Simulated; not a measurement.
# A run on Ti3C2 that went wrong

The input below was meant for crystalline Ti3C2, with PBE, plane waves and PAW.

```yaml
crystal:
  lattice:
    - [3.0666049652, 0.0, 0.0]
    - [-1.5333024826, 2.6557578032, 0.0]
    - [0.0, 0.0, 15.11715007]
  atoms:
    - { symbol: Ti, position: [0.3333333333, 0.6666666667, 0.84387771] }
    - { symbol: Ti, position: [0.6666666667, 0.3333333333, 0.34387771] }
    - { symbol: Ti, position: [0.6666666667, 0.3333333333, 0.15612229] }
    - { symbol: Ti, position: [0.3333333333, 0.6666666667, 0.65612229] }
    - { symbol: Ti, position: [0.0, 0.0, 0.0] }
    - { symbol: Ti, position: [0.0, 0.0, 0.5] }
    - { symbol: C, position: [0.6666666667, 0.3333333333, 0.91410376] }
    - { symbol: C, position: [0.3333333333, 0.6666666667, 0.41410376] }
    - { symbol: C, position: [0.6666666667, 0.3333333333, 0.58589624] }
    - { symbol: C, position: [0.3333333333, 0.6666666667, 0.08589624] }
basis:
  ecutwfc: 90
kpoints:
  mp_grid: { grid: [12, 12, 4] }
hamiltonian:
  xc: pbe
scf:
  occupations: { method: gaussian, width: 0.1 }
  max_iter: 66
output:
  forces: true
  stress: true
  eigenvalues: true
```

Command:

```bash
dft run input.yaml --threads 2 --pin off --max-ram 5120MiB --backend cpu --events-out ev --progress --plain --runs-dir out
```

Output, shortened (HF is the Harris–Foulkes energy, dr2 the density residual in eV):

```text
Warning: basis.ecutwfc = 90 eV is below the records' recommended 420 eV, and the density's cutoff is lower with it unless basis.ecutrho_ratio is high enough to keep the records' density cutoff: compare with a run at a higher cutoff
Pseudopotential: Ti, paw, valence charge 12, recommended cutoff 420 eV (normal)
Pseudopotential: C, paw, valence charge 4, recommended cutoff 420 eV (normal)
Crystal: 10 atoms, lattice volume = 123.116 Å³
Basis set: ecut = 90 eV, 257 PW (Γ), exchange–correlation on 20×20×96 points (8 copies of the dense FFT grid, shifted against one another)
Bands: 54, of which v1, the nominal top of the filled ones, is band 44 counted from 1 (43 counted from 0)
Symmetry: 24 space group operations
Space group: P63/mmc (ITA 194), of the structure as read, at distance tolerance 5.0e-5 Å
k-points: 57 of 576
Initial density: superposition of atomic densities, corrected by the library's trained network
SCF iter   1: HF=-15501.215957 eV  Δρ=5.64e-1  dr2=2.83e2
SCF iter   2: HF=-15364.409806 eV  Δρ=3.46e-1  dr2=1.13e2
SCF iter   3: HF=-15281.926779 eV  Δρ=3.57e-2  dr2=2.70e0
SCF iter   4: HF=-15281.874095 eV  Δρ=4.32e-3  dr2=3.32e-2
   ...
SCF iter   8: HF=-15281.868978 eV  Δρ=7.71e-5  dr2=1.24e-5
SCF iter   9: HF=-15281.868977 eV  Δρ=4.24e-5  dr2=3.57e-6
SCF iter  10: F=-15281.868977 eV  HF=-15281.868977 eV  Δρ=4.96e-6  dr2=5.64e-8
SCF 1 converged in 10 iterations: F = -15281.868977 eV  dr2 = 5.64e-8
SCF converged after 10 iterations
Free energy (F): -15281.868977 eV
E sigma→0 (E₀):  -15281.863678 eV
Entropy (-TS):   -0.010597 eV (-1.060 meV/atom)
Fermi energy:    17.645415 eV
--- Forces (eV/Å), atoms counted from 1 ---
  atom   1  Ti     0.00000000     0.00000000     0.52745411
  atom   2  Ti     0.00000000    -0.00000000     0.52745411
  atom   3  Ti     0.00000000    -0.00000000    -0.52745411
  atom   4  Ti     0.00000000     0.00000000    -0.52745411
  atom   5  Ti    -0.00000000    -0.00000000    -0.00000000
  atom   6  Ti    -0.00000000    -0.00000000     0.00000000
  atom   7  C      0.00000000    -0.00000000    -1.70877669
  atom   8  C     -0.00000000     0.00000000    -1.70877669
  atom   9  C     -0.00000000    -0.00000000     1.70877669
  atom  10  C     -0.00000000     0.00000000     1.70877669
--- Stress (GPa, compression-positive) ---
       37.809151       0.000000      -0.000000
       -0.000000      37.809151       0.000000
       -0.000000       0.000000      67.698061
  P = ⅓ Tr σ = 47.7721 GPa (477.721 kbar)
```

Task: Which fault does the input hold?
A. Spin-orbit coupling without non-collinear spin
B. A key that the program doesn't know
C. A cutoff far under the potentials' need
D. A Hubbard U on a species that isn't in the cell
E. Cartesian positions typed as fractional ones

Result: C. The plane waves can't represent the pseudo-wavefunctions. The cure is the recommended cutoff.

The change to the input (which also takes the iteration limit of the reference run):

```diff
 basis:
-  ecutwfc: 90
+  ecutwfc: 420
 scf:
-  max_iter: 66
```

Result of the mended run: a pressure of 0.72 GPa, a largest force of 0.039 eV/Å. The faulty run's energy lay 72.70 eV per atom higher.

The mended run took 22 s on 2 threads of Intel(R) Xeon(R) Processor @ 2.70GHz (shared host), peak memory 0.64 GiB.